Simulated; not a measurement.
Starting structure of a cell relaxation (symmetry kept):

```yaml
crystal:
  lattice:
    - [4.86579, 0.00000, 0.00000]
    - [0.00000, 4.86579, 0.00000]
    - [0.00000, 0.00000, 4.86579]
  atoms:
    - { symbol: Al, position: [0.84445, 0.84445, 0.84445] }
    - { symbol: Al, position: [0.65555, 0.15555, 0.34445] }
    - { symbol: Al, position: [0.34445, 0.65555, 0.15555] }
    - { symbol: Al, position: [0.15555, 0.34445, 0.65555] }
    - { symbol: Pd, position: [0.14823, 0.14823, 0.14823] }
    - { symbol: Pd, position: [0.35177, 0.85177, 0.64823] }
    - { symbol: Pd, position: [0.64823, 0.35177, 0.85177] }
    - { symbol: Pd, position: [0.85177, 0.64823, 0.35177] }
```

The calculation used DFT PBE, scalar-relativistic, plane waves, PAW.

Plane waves to 420 eV, a k mesh through Γ of 8×8×8 on the computed 8-atom cell and Gaussian smearing (0.10 eV); no spin polarisation.

Q: What does it relax to?

A: The volume rises by 0.35 Å³/atom to 14.75 Å³/atom, and the energy falls by 4.1 meV/atom. Final structure:
Space group P2_13 (No. 198). a = 4.905 Å, b = 4.905 Å, c = 4.905 Å, α = 90.00°, β = 90.00°, γ = 90.00°
| atom | site | symmetry | x | y | z |
| --- | --- | --- | --- | --- | --- |
| Al | 4a | .3. | 0.8444 | 0.8444 | 0.8444 |
| Pd | 4a | .3. | 0.1477 | 0.1477 | 0.1477 |

Course of the relaxation (steps run on the plane waves of an earlier cell, and the basis is chosen afresh near the end, so energy and pressure can step there; trial steps that raised the energy were taken back; energies are free energies):

```json
{"step": "1", "E − E_final (meV/atom)": "4.1", "largest force component (eV/Å)": "0.007", "P (GPa)": "3.80", "V (Å³/atom)": "14.40"}
{"step": "2", "E − E_final (meV/atom)": "0.4", "largest force component (eV/Å)": "0.009", "P (GPa)": "-0.85", "V (Å³/atom)": "14.83"}
{"step": "3", "E − E_final (meV/atom)": "0.1", "largest force component (eV/Å)": "0.005", "P (GPa)": "-0.04", "V (Å³/atom)": "14.75"}
{"step": "4", "E − E_final (meV/atom)": "0.0", "largest force component (eV/Å)": "0.005", "P (GPa)": "-0.04", "V (Å³/atom)": "14.75"}
```

Cost: 1 run of about 1.5 core-minutes, on Arm Neoverse V2 (shared hosts).